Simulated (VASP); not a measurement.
# MgTe (P6_3mc) in VASP: further runs

Aim: see how the results for MgTe move with the level of theory and the settings. Levels: PBEsol, RPBE, revPBE. Tasks: band structure.

Program: VASP 6.6.1. These are calculated values, not measurements. Logs are shortened: lines on timing, memory, paths and dates and some standing lists are left out, and cuts for length are marked.

**1. The crystal as given**

The structure is hexagonal, space group P6_3mc (No. 186). The conventional cell has a = 4.520 Å, b = 4.520 Å, c = 7.330 Å, α = 90.00°, β = 90.00°, γ = 120.00°. Te (site symmetry 3m) has 4 Mg at 2.74 to 2.82 Å as nearest neighbours. Mg (site symmetry 3m) has 4 Te at 2.74 to 2.82 Å as nearest neighbours.

**2. Band structure, PBEsol, spin-orbit coupling, no magnetisation**

Input file INCAR:

```
PREC = Accurate
ENCUT = 520
EDIFF = 1E-6
ISMEAR = -1
SIGMA = 0.05
LREAL = F
LASPH = T
NELM = 60
ALGO = Normal
ISIF = 2
LWAVE = F
LCHARG = F
MAGMOM = 0 0 0 0 0 0 0 0 0 0 0 0
LORBIT = 11
LSORBIT = T
GGA_COMPAT = F
GGA = PS
```

Input file KPOINTS:

```
regular mesh
0
Gamma
  5 5 3
```

Input file POSCAR:

```
MgTe
1.0
    4.5200000000      0.0000000000      0.0000000000
   -2.2600000000      3.9144348251      0.0000000000
    0.0000000000      0.0000000000      7.3300000000
Te Mg
2 2
Direct
    0.6666666667      0.3333333333      0.8850000000
    0.3333333333      0.6666666667      0.3850000000
    0.6666666667      0.3333333333      0.5000000000
    0.3333333333      0.6666666667      0.0000000000
```

Input file KPOINTS_OPT:

```
path GMKGALHA,LM,KH
20
line-mode
reciprocal
 0.0000000000  0.0000000000  0.0000000000  G
 0.5000000000  0.0000000000  0.0000000000  M

 0.5000000000  0.0000000000  0.0000000000  M
 0.3333333333  0.3333333333  0.0000000000  K

 0.3333333333  0.3333333333  0.0000000000  K
 0.0000000000  0.0000000000  0.0000000000  G

 0.0000000000  0.0000000000  0.0000000000  G
 0.0000000000  0.0000000000  0.5000000000  A

 0.0000000000  0.0000000000  0.5000000000  A
 0.5000000000  0.0000000000  0.5000000000  L

 0.5000000000  0.0000000000  0.5000000000  L
 0.3333333333  0.3333333333  0.5000000000  H

 0.3333333333  0.3333333333  0.5000000000  H
 0.0000000000  0.0000000000  0.5000000000  A

 0.5000000000  0.0000000000  0.5000000000  L
 0.5000000000  0.0000000000  0.0000000000  M

 0.3333333333  0.3333333333  0.0000000000  K
 0.3333333333  0.3333333333  0.5000000000  H
```

Potentials or basis: VASP PAW PBE potentials, release 64 (Te, Mg).

Launch:

```sh
$ cat potpaw_PBE.64/Te/POTCAR potpaw_PBE.64/Mg/POTCAR > POTCAR
$ mpirun -np 1 vasp_ncl > vasp.out
```

OUTCAR:

```text
PREC = Accurate
   ENCUT = 520
   EDIFF = 1E-6
   ISMEAR = -1
   LREAL = F
   LASPH = T
   NELM = 60
   ISIF = 2
   LORBIT = 11
   LSORBIT = T
   GGA = PS

 ion  position               nearest neighbor table
   1  0.667  0.333  0.885-   4 2.74   4 2.74   4 2.74   3 2.82
   2  0.333  0.667  0.385-   3 2.74   3 2.74   3 2.74   4 2.82
   3  0.667  0.333  0.500-   2 2.74   2 2.74   2 2.74   1 2.82
   4  0.333  0.667  0.000-   1 2.74   1 2.74   1 2.74   2 2.82

  LATTYP: Found a hexagonal cell.
 ALAT       =     4.5200000000
 C/A-ratio  =     1.6216814159

  Lattice vectors:

 A1 = (   4.5200000000,   0.0000000000,   0.0000000000)
 A2 = (  -2.2600000000,   3.9144348251,   0.0000000000)
 A3 = (   0.0000000000,   0.0000000000,   7.3300000000)

Analysis of symmetry for initial positions (statically):
=====================================================================
 Subroutine PRICEL returns:
 Original cell was already a primitive cell.

 Routine SETGRP: Setting up the symmetry group for a
 hexagonal supercell.

 Subroutine GETGRP returns: Found 12 space group operations
 (whereof  6 operations were pure point group operations)
 out of a pool of 24 trial point group operations.

The static configuration has the point symmetry C_3v.
 The point group associated with its full space group is C_6v.

Analysis of symmetry for dynamics (positions and initial velocities):
=====================================================================
 Subroutine PRICEL returns:
 Original cell was already a primitive cell.

 Routine SETGRP: Setting up the symmetry group for a
 hexagonal supercell.

 Subroutine GETGRP returns: Found 12 space group operations
 (whereof  6 operations were pure point group operations)
 out of a pool of 24 trial point group operations.

The dynamic configuration has the point symmetry C_3v.
 The point group associated with its full space group is C_6v.

Analysis of structural, dynamic, and magnetic symmetry:
=====================================================================
 Subroutine PRICEL returns:
 Original cell was already a primitive cell.

 Routine SETGRP: Setting up the symmetry group for a
 hexagonal supercell.

 Subroutine GETGRP returns: Found 12 space group operations
 (whereof  6 operations were pure point group operations)
 out of a pool of 24 trial point group operations.

The overall configuration has the point symmetry C_3v.
 The point group associated with its full space group is C_6v.

 Subroutine INISYM returns: Found 12 space group operations
 (whereof  6 operations are pure point group operations),
 and found     1 'primitive' translations

----------------------------------------------------------------------------------------

                                     Primitive cell

  volume of cell :     129.6915

  direct lattice vectors                    reciprocal lattice vectors
     4.520000000  0.000000000  0.000000000     0.221238938  0.127732360  0.000000000
    -2.260000000  3.914434825  0.000000000     0.000000000  0.255464721  0.000000000
     0.000000000  0.000000000  7.330000000     0.000000000  0.000000000  0.136425648

  length of vectors
     4.520000000  4.520000000  7.330000000     0.255464721  0.255464721  0.136425648

  position of ions in fractional coordinates (direct lattice)
     0.666666667  0.333333333  0.885000000
     0.333333333  0.666666667  0.385000000
     0.666666667  0.333333333  0.500000000
     0.333333333  0.666666667  0.000000000

  ion indices of the primitive-cell ions
   primitive index   ion index
                 1           1
                 2           2
                 3           3
                 4           4

----------------------------------------------------------------------------------------

 KPOINTS: regular mesh

Automatic generation of k-mesh.
 Grid dimensions read from file:
 generate k-points for:    5    5    3

 Generating k-lattice:

  Cartesian coordinates                     Fractional coordinates (reciprocal lattice)
     0.044247788  0.025546472  0.000000000     0.200000000 -0.000000000  0.000000000
     0.000000000  0.051092944  0.000000000     0.000000000  0.200000000  0.000000000
     0.000000000  0.000000000  0.045475216     0.000000000  0.000000000  0.333333333

[... 37 lines left out ...]
   PREC   = accura    normal or accurate (medium, high low for compatibility)
   ISTART =      0    job   : 0-new  1-cont  2-samecut
   ICHARG =      2    charge: 1-file 2-atom 10-const
   ISPIN  =      1    spin polarized calculation?
   LNONCOLLINEAR =      T non collinear calculations
   LSORBIT =      T    spin-orbit coupling
   LASPH  =      T    aspherical Exc in radial PAW
   ENCUT  =  520.0 eV  38.22 Ry    6.18 a.u.   8.40  8.40 13.63*2*pi/ulx,y,z
   NELM   =     60;   NELMIN=  2; NELMDL= -5     # of ELM steps
   EDIFF  = 0.1E-05   stopping-criterion for ELM
   LREAL  =      F    real-space projection
[... 7 lines left out ...]
[... 51 lines left out ...]
  band No.  band energies     occupation
      1      -8.2819      1.00000
      2      -8.2819      1.00000
      3      -7.6222      1.00000
      4      -7.6222      1.00000
      5      -1.2817      1.00000
      6      -1.2817      1.00000
[... 394 lines left out ...]
     23       6.9202      0.00000
     24       6.9412      0.00000

------------------------ aborting loop because EDIFF is reached ----------------------------------------

  FORCE on cell =-STRESS in cart. coord.  units (eV):
  Direction    XX          YY          ZZ          XY          YZ          ZX
  --------------------------------------------------------------------------------------
  -------------------------------------------------------------------------------------
  Total        1.4037995      1.4037995      0.2531713      0.0000000      0.0000000      0.0000000
  in kB       17.3422001     17.3422001      3.1276170      0.0000000      0.0000000      0.0000000
  external PRESSURE =      12.6040057 kB  Pullay stress =       0.0000000 kB

 VOLUME and BASIS-vectors are now :
 -----------------------------------------------------------------------------
  energy-cutoff  :      520.00
  volume of cell :      129.69
      direct lattice vectors                 reciprocal lattice vectors
     4.520000000  0.000000000  0.000000000     0.221238938  0.127732360  0.000000000
    -2.260000000  3.914434825  0.000000000     0.000000000  0.255464721  0.000000000
     0.000000000  0.000000000  7.330000000     0.000000000  0.000000000  0.136425648

 POSITION                                       TOTAL-FORCE (eV/Angst)
 -----------------------------------------------------------------------------------
      2.26000      1.30481      6.48705         0.000000     -0.000000     -0.226794
     -0.00000      2.60962      2.82205        -0.000000      0.000000     -0.226794
      2.26000      1.30481      3.66500        -0.000000     -0.000000      0.226794
     -0.00000      2.60962      0.00000         0.000000     -0.000000      0.226794
 -----------------------------------------------------------------------------------
    total drift:                                0.000000     -0.000000      0.000242

  FREE ENERGIE OF THE ION-ELECTRON SYSTEM (eV)
  ---------------------------------------------------
  free  energy   TOTEN  =       -13.9337551162 eV

  energy  without entropy=      -13.9337551161  energy(sigma->0) =      -13.93375512

 Spin-Orbit-Coupling matrix elements

 Ion:    1  E_soc:     -0.1795081
 l=   1
     0.0000000    -0.0299340    -0.0297502
    -0.0299340     0.0000000    -0.0299340
    -0.0297502    -0.0299340     0.0000000
 l=   2
     0.0000000    -0.0000066     0.0000000    -0.0000066    -0.0000435
    -0.0000066     0.0000000    -0.0000320    -0.0000021    -0.0000066
     0.0000000    -0.0000320     0.0000000    -0.0000320     0.0000000
    -0.0000066    -0.0000021    -0.0000320     0.0000000    -0.0000066
    -0.0000435    -0.0000066     0.0000000    -0.0000066     0.0000000
 l=   3
     0.0000000     0.0000000     0.0000000     0.0000000     0.0000000     0.0000000     0.0000000
     0.0000000     0.0000000     0.0000000     0.0000000     0.0000000     0.0000000     0.0000000
     0.0000000     0.0000000     0.0000000     0.0000000     0.0000000     0.0000000     0.0000000
     0.0000000     0.0000000     0.0000000     0.0000000     0.0000000     0.0000000     0.0000000
[... 49 lines left out ...]
 l=   2
     0.0000000    -0.0000000     0.0000000    -0.0000000    -0.0000001
    -0.0000000     0.0000000    -0.0000001     0.0000000    -0.0000000
     0.0000000    -0.0000001     0.0000000    -0.0000001     0.0000000
    -0.0000000     0.0000000    -0.0000001     0.0000000    -0.0000000
    -0.0000001    -0.0000000     0.0000000    -0.0000000     0.0000000
 l=   3
     0.0000000     0.0000000     0.0000000     0.0000000     0.0000000     0.0000000     0.0000000
     0.0000000     0.0000000     0.0000000     0.0000000     0.0000000     0.0000000     0.0000000
     0.0000000     0.0000000     0.0000000     0.0000000     0.0000000     0.0000000     0.0000000
     0.0000000     0.0000000     0.0000000     0.0000000     0.0000000     0.0000000     0.0000000
     0.0000000     0.0000000     0.0000000     0.0000000     0.0000000     0.0000000     0.0000000
     0.0000000     0.0000000     0.0000000     0.0000000     0.0000000     0.0000000     0.0000000
     0.0000000     0.0000000     0.0000000     0.0000000     0.0000000     0.0000000     0.0000000

 total charge

# of ion       s       p       d       tot
------------------------------------------
    1        1.338   2.167   0.011   3.515
    2        1.338   2.167   0.011   3.515
    3        0.176   0.135   0.026   0.336
    4        0.176   0.135   0.026   0.336
--------------------------------------------------
tot          3.027   4.604   0.072   7.703

 magnetization (x)

# of ion       s       p       d       tot
------------------------------------------
    1        0.000   0.000   0.000   0.000
    2       -0.000   0.000   0.000   0.000
    3        0.000  -0.000   0.000  -0.000
    4       -0.000  -0.000   0.000  -0.000
--------------------------------------------------
tot          0.000  -0.000   0.000  -0.000

 magnetization (y)

# of ion       s       p       d       tot
------------------------------------------
    1        0.000   0.000   0.000   0.000
    2       -0.000   0.000   0.000  -0.000
    3        0.000  -0.000  -0.000  -0.000
    4       -0.000   0.000   0.000  -0.000
--------------------------------------------------
tot         -0.000   0.000  -0.000  -0.000

 magnetization (z)

# of ion       s       p       d       tot
------------------------------------------
    1        0.000   0.000   0.000   0.000
    2        0.000   0.000   0.000   0.000
    3        0.000   0.000   0.000   0.000
    4        0.000   0.000   0.000   0.000
--------------------------------------------------
tot          0.000   0.000   0.000   0.000
```

Wall time 11 min (1 thread of Intel Xeon Platinum 8488C (Sapphire Rapids), shared host); peak memory 0.54 GiB.

What came out:

```yaml
Free_energy: -13.9338 eV
Pressure: 1.3 GPa
Largest_force: 0.227 eV/Å
Valence_electrons_inside_the_program's_atomic_spheres: Te 3.52; Mg 0.34
```

Forces in eV/Å, atoms in the order of the input:
```
Te   0.000  0.000 -0.227
Te   0.000  0.000 -0.227
Mg   0.000  0.000  0.227
Mg   0.000  0.000  0.227
```

Caveat: the PAW data sets were made with another functional, which shifts forces and pressure a little.

**3. Band structure, RPBE**

Input file INCAR:

```
SYSTEM = MgTe
ALGO     = Fast           ! electronic algorithm
EDIFF    = 1E-6           ! SCF threshold, eV
ENCUT    = 520            ! plane-wave cutoff, eV
GGA      = RP             ! functional
ISIF     = 2              ! what is computed and relaxed
ISMEAR   = -1             ! smearing method
LASPH    = .True.         ! aspherical terms in the spheres
LCHARG   = .False.        ! write CHGCAR
LREAL    = .False.        ! projectors in reciprocal space
LWAVE    = .False.        ! write WAVECAR
NBANDS   = 16             ! bands
NELM     = 60             ! most SCF steps
PREC     = Accurate       ! precision mode
SIGMA    = 0.05           ! smearing width, eV
```

Input file KPOINTS:

```
k-points
0
Gamma
  7 7 4
  0 0 0
```

POSCAR is that of step 2.

KPOINTS_OPT: that of step 2 with these lines changed.

```diff
@@ -1,3 +1,3 @@
 path GMKGALHA,LM,KH
-20
+15
 line-mode
```

Potentials or basis: VASP PAW PBE potentials, release 64 (Te, Mg).

Launch:

```sh
$ cat potpaw_PBE.64/Te/POTCAR potpaw_PBE.64/Mg/POTCAR > POTCAR
$ mpirun -np 1 vasp_std > vasp.out
```

Run time: 2.9 min. Hardware: 1 thread of Intel Xeon Platinum 8488C (Sapphire Rapids), shared host; peak memory 0.3 GiB.

The run converged. Its results:

| Quantity | Value |
| --- | --- |
| Free energy | -11.7706 eV |
| Pressure | 3.6 GPa |
| Largest force | 0.239 eV/Å |
| Band gap on the k mesh | 2.73 eV, direct |
| Band gap along the path | 2.73 eV, direct |

Forces on the atoms (eV/Å):
```
Te   0.000  0.000 -0.239
Te   0.000  0.000 -0.239
Mg   0.000  0.000  0.239
Mg   0.000  0.000  0.239
```

Stress tensor (GPa, compression positive):
```
4.10 0.00 0.00
0.00 4.10 0.00
0.00 0.00 2.64
```

Levels at the corners of the path, in eV from the valence-band top:
```
point  band 4  band 5  band 6  band 7  band 8  band 9  band 10  band 11  band 12  band 13
    Γ   -0.65   -0.65   -0.15   -0.15    0.00    2.73     3.03     5.26     5.26     5.67
    M   -2.81   -2.07   -1.41   -1.06   -0.61    3.14     3.93     4.40     5.55     6.75
    M   -2.81   -2.07   -1.41   -1.06   -0.61    3.14     3.93     4.40     5.55     6.75
    K   -2.74   -2.56   -1.56   -1.50   -1.50    3.60     5.87     5.87     6.22     6.37
    K   -2.74   -2.56   -1.56   -1.50   -1.50    3.60     5.87     5.87     6.22     6.37
    Γ   -0.65   -0.65   -0.15   -0.15    0.00    2.73     3.03     5.26     5.26     5.67
    Γ   -0.65   -0.65   -0.15   -0.15    0.00    2.73     3.03     5.26     5.26     5.67
    A   -2.06   -0.42   -0.42   -0.42   -0.42    3.57     3.57     5.50     5.50     5.50
    A   -2.06   -0.42   -0.42   -0.42   -0.42    3.57     3.57     5.50     5.50     5.50
    L   -3.36   -1.06   -1.06   -0.96   -0.96    3.31     3.31     4.23     4.23     7.16
    L   -3.36   -1.06   -1.06   -0.96   -0.96    3.31     3.31     4.23     4.23     7.16
    H   -3.14   -2.14   -2.14   -0.69   -0.69    3.95     3.95     5.26     5.26     6.69
    H   -3.14   -2.14   -2.14   -0.69   -0.69    3.95     3.95     5.26     5.26     6.69
    A   -2.06   -0.42   -0.42   -0.42   -0.42    3.57     3.57     5.50     5.50     5.50
    L   -3.36   -1.06   -1.06   -0.96   -0.96    3.31     3.31     4.23     4.23     7.16
    M   -2.81   -2.07   -1.41   -1.06   -0.61    3.14     3.93     4.40     5.55     6.75
    K   -2.74   -2.56   -1.56   -1.50   -1.50    3.60     5.87     5.87     6.22     6.37
    H   -3.14   -2.14   -2.14   -0.69   -0.69    3.95     3.95     5.26     5.26     6.69
```

Caveat: the PAW data sets were made with another functional, which shifts forces and pressure a little; spin-orbit coupling is left out, which moves the levels of the heavy elements. Expect the measured gap to be larger: semilocal functionals such as RPBE lack the derivative discontinuity.

**4. Band structure, revPBE**

POSCAR is that of step 3.

Input file INCAR.step1:

```
SYSTEM = MgTe
  PREC = Accurate
  ENCUT = 520
  EDIFF = 1E-6
  ISMEAR = -1
  SIGMA = 0.05
  LREAL = .False.
  LASPH = .True.
  NELM = 100
  ALGO = Fast
  ISIF = 2
  LWAVE = .False.
  LCHARG = .True.
  GGA = RE
```

Input file KPOINTS.step1:

```
Automatic mesh
0
Gamma
  7 7 4
  0 0 0
```

Input file INCAR.step2:

```
SYSTEM = MgTe
  PREC = Accurate
  ENCUT = 520
  EDIFF = 1E-6
  ISMEAR = 0
  SIGMA = 0.05
  LREAL = .False.
  LASPH = .True.
  NELM = 100
  ALGO = Fast
  ISIF = 2
  LWAVE = .False.
  LCHARG = .False.
  GGA = RE
  ICHARG = 11
```

Input file KPOINTS.step2:

```
path GMKGALHA,LM,KH
15
line-mode
reciprocal
 0.0000000000  0.0000000000  0.0000000000  G
 0.5000000000  0.0000000000  0.0000000000  M

 0.5000000000  0.0000000000  0.0000000000  M
 0.3333333333  0.3333333333  0.0000000000  K

 0.3333333333  0.3333333333  0.0000000000  K
 0.0000000000  0.0000000000  0.0000000000  G

 0.0000000000  0.0000000000  0.0000000000  G
 0.0000000000  0.0000000000  0.5000000000  A

 0.0000000000  0.0000000000  0.5000000000  A
 0.5000000000  0.0000000000  0.5000000000  L

 0.5000000000  0.0000000000  0.5000000000  L
 0.3333333333  0.3333333333  0.5000000000  H

 0.3333333333  0.3333333333  0.5000000000  H
 0.0000000000  0.0000000000  0.5000000000  A

 0.5000000000  0.0000000000  0.5000000000  L
 0.5000000000  0.0000000000  0.0000000000  M

 0.3333333333  0.3333333333  0.0000000000  K
 0.3333333333  0.3333333333  0.5000000000  H
```

Launch:

```sh
$ cat potpaw_PBE.64/Te/POTCAR potpaw_PBE.64/Mg/POTCAR > POTCAR
$ cp INCAR.step1 INCAR
$ cp KPOINTS.step1 KPOINTS
$ mpirun -np 1 vasp_std > vasp.out
$ cp INCAR.step2 INCAR
$ cp KPOINTS.step2 KPOINTS
$ mpirun -np 1 vasp_std > vasp.out
```

Wall time 3.1 min (1 thread of Intel Xeon Platinum 8488C (Sapphire Rapids), shared host); peak memory 0.41 GiB.

Results (log left out):

```yaml
Band_gap_on_the_k_mesh: 2.69 eV, direct
Band_gap_along_the_path: 2.69 eV, direct
```

Levels at the corners of the path, in eV from the valence-band top:
```tsv
point	band 5	band 6	band 7	band 8	band 9	band 10	band 11	band 12
Γ	-0.65	-0.15	-0.15	0.00	2.69	3.00	5.25	5.25
M	-2.07	-1.42	-1.07	-0.61	3.12	3.91	4.37	5.54
M	-2.07	-1.42	-1.07	-0.61	3.12	3.91	4.37	5.54
K	-2.57	-1.57	-1.50	-1.50	3.56	5.86	5.86	6.18
K	-2.57	-1.57	-1.50	-1.50	3.56	5.86	5.86	6.20
Γ	-0.65	-0.15	-0.15	0.00	2.69	3.00	5.25	5.25
Γ	-0.65	-0.15	-0.15	0.00	2.69	3.00	5.25	5.25
A	-0.42	-0.42	-0.42	-0.42	3.55	3.55	5.49	5.49
A	-0.42	-0.42	-0.42	-0.42	3.55	3.55	5.49	5.49
L	-1.06	-1.06	-0.97	-0.97	3.28	3.28	4.21	4.21
L	-1.06	-1.06	-0.97	-0.97	3.28	3.28	4.21	4.21
H	-2.14	-2.14	-0.69	-0.69	3.92	3.92	5.22	5.22
H	-2.14	-2.14	-0.69	-0.69	3.92	3.92	5.22	5.22
A	-0.42	-0.42	-0.42	-0.42	3.55	3.55	5.49	5.49
L	-1.06	-1.06	-0.97	-0.97	3.28	3.28	4.21	4.21
M	-2.07	-1.42	-1.07	-0.61	3.12	3.91	4.37	5.54
K	-2.57	-1.57	-1.50	-1.50	3.56	5.86	5.86	6.19
H	-2.14	-2.14	-0.69	-0.69	3.92	3.92	5.22	5.22
```

Caveat: the log is that of the step along the path at fixed density, whose energy, stress, charges and moments have no meaning; the PAW data sets were made with another functional, which shifts forces and pressure a little; spin-orbit coupling is left out, which moves the levels of the heavy elements. Expect the measured gap to be larger: semilocal functionals such as revPBE lack the derivative discontinuity.

**5. The runs side by side**

```tsv
level	spin	k mesh	further INCAR settings	gap on the mesh (eV)	pressure (GPa)	largest force (eV/Å)
PBEsol	SOC, no magnetisation	5 × 5 × 3	ALGO = Normal; EDIFF = 1e-06	-	1.3	0.23
RPBE	off	7 × 7 × 4	ALGO = Fast; EDIFF = 1e-06; NBANDS = 16	2.73	3.6	0.24
revPBE	off	7 × 7 × 4	ALGO = Fast; EDIFF = 1e-06	2.69	-	-
```

Alike in all rows: task band structure; potentials or basis VASP PAW PBE potentials, release 64 (Te, Mg); cell as given; cutoff (eV) 520; smearing fermi-dirac 0.05 eV.

Caveats: the PAW data sets were made with another functional, which shifts forces and pressure a little; spin-orbit coupling is left out, which moves the levels of the heavy elements (some runs).

Total energies depend on the potentials used, so only differences within one code and one set of settings carry meaning.
